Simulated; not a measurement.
A plane-wave DFT run (scalar-relativistic PAW potentials unless the input names others): input and command.

```yaml
crystal:
  lattice:
    - [-2.1165927426, 2.1165927426, 5.83341381]
    - [2.1165927426, -2.1165927426, 5.83341381]
    - [2.1165927426, 2.1165927426, -5.83341381]
  atoms:
    - { symbol: Ba, position: [0.0, 0.0, 0.0] }
    - { symbol: Cu, position: [0.25, 0.75, 0.5] }
    - { symbol: Cu, position: [0.75, 0.25, 0.5] }
    - { symbol: As, position: [0.6431398, 0.6431398, 0.0] }
    - { symbol: As, position: [0.3568602, 0.3568602, 0.0] }
basis:
  ecutwfc: "29.4 Ry"
  ecutrho_ratio: 9
kpoints:
  mp_grid: { grid: [12, 12, 12] }
hamiltonian:
  xc: pbe
scf:
  occupations: { method: gaussian, width: 0.1 }
output:
  forces: true
  eigenvalues: true
  stress: true
```

```bash
dft run input.yaml --threads 2 --pin off --max-ram 5120MiB --backend cpu --events-out ev --progress --plain --runs-dir out
```

Abridged log:
```
Warning: basis.ecutwfc = 400.00737781 eV is below the records' recommended 420 eV, and the density's cutoff is lower with it unless basis.ecutrho_ratio is high enough to keep the records' density cutoff: compare with a run at a higher cutoff
Pseudopotentials: kind: paw
Pseudopotential: Ba, paw, valence charge 10, recommended cutoff 420 eV (normal)
Pseudopotential: Cu, paw, valence charge 19, recommended cutoff 420 eV (normal)
Pseudopotential: As, paw, valence charge 15, recommended cutoff 420 eV (normal)
Functional definition: PBE
Crystal: 5 atoms, lattice volume = 104.534 Å³
Basis set: ecut = 400.00737781 eV, 1911 PW (Γ), FFT grids on a1+a3, a2+a3, a3, exchange–correlation on 90×90×144 points (8 copies of the dense FFT grid, shifted against one another)
Bands: 47, of which v1, the nominal top of the filled ones, is band 39 counted from 1 (38 counted from 0)
Symmetry: 16 space group operations
Space group: I4/mmm (ITA 139), of the structure as read, at distance tolerance 4.7e-5 Å
k-points: 163 of 1728
Initial density: superposition of atomic densities (neutral atoms: chi_scale 0, normalization atom), corrected by the library's trained network
Initial wavefunctions: pseudopotential atomic-orbital guess
Functional: x = pbe(κ = 0.804, μ = 0.21951497), c = pbe(β = 0.06672455)
SCF iter   1: F=—  HF=-28914.783473 eV  |F-HF|=—  |Δ(HF+E_count)|=         —  Δρ=1.90e-3  dr2=3.58e-3  ethr=1.77e-3  ⟨swp⟩=7.9  Hψ=33727  notcnv=0  defer=99
SCF iter   2: F=—  HF=-28914.782469 eV  |F-HF|=—  |Δ(HF+E_count)|=   1.00e-3  Δρ=1.02e-3  dr2=1.34e-3  ethr=4.59e-6  ⟨swp⟩=3.1  Hψ=15485  notcnv=0  defer=108
SCF iter   3: F=—  HF=-28914.782317 eV  |F-HF|=—  |Δ(HF+E_count)|=   1.52e-4  Δρ=3.46e-4  dr2=1.99e-4  ethr=1.72e-6  ⟨swp⟩=2.0  Hψ=12021  notcnv=0  defer=108
SCF iter   4: F=—  HF=-28914.782277 eV  |F-HF|=—  |Δ(HF+E_count)|=   4.00e-5  Δρ=1.95e-4  dr2=2.94e-5  ethr=2.55e-7  ⟨swp⟩=2.0  Hψ=12875  notcnv=0  defer=108
SCF iter   5: F=—  HF=-28914.782278 eV  |F-HF|=—  |Δ(HF+E_count)|=   1.56e-6  Δρ=6.24e-5  dr2=6.48e-6  ethr=3.76e-8  ⟨swp⟩=2.0  Hψ=12379  notcnv=0  defer=108
SCF iter   6: F=—  HF=-28914.782278 eV  |F-HF|=—  |Δ(HF+E_count)|=   5.29e-8  Δρ=3.58e-5  dr2=1.21e-6  ethr=8.31e-9  ⟨swp⟩=2.1  Hψ=13493  notcnv=0  defer=108
SCF iter   7: F=—  HF=-28914.782278 eV  |F-HF|=—  |Δ(HF+E_count)|=   4.92e-7  Δρ=2.17e-5  dr2=6.78e-7  ethr=1.55e-9  ⟨swp⟩=2.0  Hψ=13625  notcnv=0  defer=108
SCF iter   8: F=—  HF=-28914.782278 eV  |F-HF|=—  |Δ(HF+E_count)|=   9.31e-9  Δρ=6.33e-6  dr2=1.10e-7  ethr=8.69e-10  ⟨swp⟩=2.4  Hψ=11787  notcnv=0  defer=108
SCF iter   9: F=-28914.782278 eV  HF=-28914.782278 eV  |F-HF|=2.18e-8  |Δ(HF+E_count)|=   4.05e-9  Δρ=2.99e-6  dr2=2.90e-8  ethr=1.28e-10  ⟨swp⟩=9.5  Hψ=30611  notcnv=0
SCF 1 converged in 9 iterations: F = -28914.782278 eV  dr2 = 2.90e-8
SCF converged after 9 iterations
Free energy (F): -28914.782278 eV
Harris-Foulkes:  -28914.782278 eV  (|F-HF|=2.18e-8)
Internal energy: -28914.769899 eV  (E = F + TS)
E sigma→0 (E₀):  -28914.776089 eV
Entropy (-TS):   -0.012379 eV (-2.476 meV/atom)
Fermi energy:    11.703035 eV
--- Forces (eV/Å), atoms counted from 1 ---
  atom   1  Ba     0.00000000     0.00000000     0.00000000
  atom   2  Cu     0.00000000     0.00000000     0.00000000
  atom   3  Cu     0.00000000     0.00000000     0.00000000
  atom   4  As     0.00000000     0.00000000    -0.28690727
  atom   5  As     0.00000000     0.00000000     0.28690727
--- Stress (GPa, compression-positive) ---
        0.991555       0.000000       0.000000
        0.000000       0.991555       0.000000
        0.000000       0.000000       1.037649
  P = ⅓ Tr σ = 1.0069 GPa (10.069 kbar)
```

Apart from outputs and empty bands, the input differs from a reference run on usual settings in basis.ecutwfc: 420 → "29.4 Ry"; basis.ecutrho_ratio: not typed → 9. The reference, at the same geometry (not necessarily relaxed), gave pressure 1.00 GPa, largest force 0.286 eV/Å, no gap on the mesh. This run converged in 9 SCF iterations (reference: 8) with an energy at zero smearing 0.36 meV/atom above the reference's, pressure 1.01 GPa, largest force 0.287 eV/Å, no gap on the mesh. Its cutoff is looser than usual, yet energy, pressure and forces hardly moved.

The run took 25 s on 2 threads of Arm Neoverse V2 (shared host), peak memory 0.88 GiB.